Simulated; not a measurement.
**Calculated ¹¹⁹Sn Mössbauer parameters for K2SnH12N6**

Cell: a Materials Project structure (computed, not necessarily an observed phase).

```cif
data_K2SnH12N6
_symmetry_space_group_name_H-M 'R-3:H'
_symmetry_Int_Tables_number 148
_cell_length_a 6.5414
_cell_length_b 6.5414
_cell_length_c 20.1162
_cell_angle_alpha 90.000
_cell_angle_beta 90.000
_cell_angle_gamma 120.000
loop_
_atom_site_label
_atom_site_type_symbol
_atom_site_symmetry_multiplicity
_atom_site_Wyckoff_symbol
_atom_site_fract_x
_atom_site_fract_y
_atom_site_fract_z
K K 6 c 0.0000 0.0000 0.1804
Sn Sn 3 a 0.0000 0.0000 0.0000
H4 H 18 f 0.8493 0.1257 0.4089
H10 H 18 f 0.2846 0.2492 0.7066
N N 18 f 0.6728 0.0669 0.4009
```

One atom of each set is listed; the run and its k-mesh use a cell of 21 atoms with edges of 7.70, 7.70, 7.70 Å.

Level of theory: DFT, PBE, plane waves and PAW, scalar-relativistic, 420 eV cutoff, Γ-centred 5×5×5 k-points, Fermi–Dirac smearing 0.02 eV.

Isomer shifts (against SnO₂) follow from the electron density at the nucleus, δ = α(ρ − ρ₀), with α = 0.099 mm s⁻¹ a₀³ and ρ₀ = 183191.44 a₀⁻³ from a line fitted to 8 measured compounds at this level of theory (rms miss 0.12 mm/s). ΔE_Q = ½eQV_zz(1 + η²/3)^½ with Q = -0.132 b for the 23.9 keV state.

(1) Where do the absorption lines lie?

Answers

(1) Sn (1 atom a cell): δ = 0.47, |ΔE_Q| = 0.10 mm/s, a doublet too narrow to resolve, seen as one line at 0.47 mm/s.

Without spin–orbit coupling (the program notes it for Sn) the gradients can shift by some per cent, and by up to a factor of two, as the program warns.

The run took 30 s of wall time (30 s of CPU time) and 0.68 GiB at its peak, on 1 thread of Arm Neoverse V1 (aarch64; 8 cores open to the job, memory cap 2.5 GiB, no GPU), a shared host with a load of 0.3 a core.
